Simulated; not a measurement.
A plane-wave DFT run (scalar-relativistic PAW potentials unless the input names others): input and command.

```yaml
crystal:
  lattice:
    - [5.74, 0.0, 0.0]
    - [0.0, 4.64, 0.0]
    - [0.0, 0.0, 12.38]
  atoms:
    - { symbol: Rb, position: [0.047, 0.25, 0.893], spin: 2.0 }
    - { symbol: Rb, position: [0.453, 0.75, 0.411174475] }
    - { symbol: Rb, position: [0.547, 0.25, 0.607] }
    - { symbol: Rb, position: [0.953, 0.75, 0.107] }
basis:
  ecutwfc: 420
kpoints:
  mp_grid: { grid: [6, 8, 4] }
hamiltonian:
  xc: pbe
scf:
  occupations: { method: gaussian, width: 0.1 }
  max_iter: 50
output:
  forces: true
  eigenvalues: true
  stress: true
```

```bash
dft run input.yaml --threads 1 --pin off --max-ram 1331MiB --backend cpu --events-out ev --progress --plain --runs-dir out
```

What will the program do with this input?

The program refuses it, because of a moment without spin polarisation (crystal.atoms[0].spin: not typed → 2.0). Without that key it is accepted.

Abridged log:
```
Error: inconsistent input (magnetization.spin_polarized): false but per-atom `spin:`, `per_species`, `initial_magnetization`, `magnetic_field`, or `spin_locking` is set
```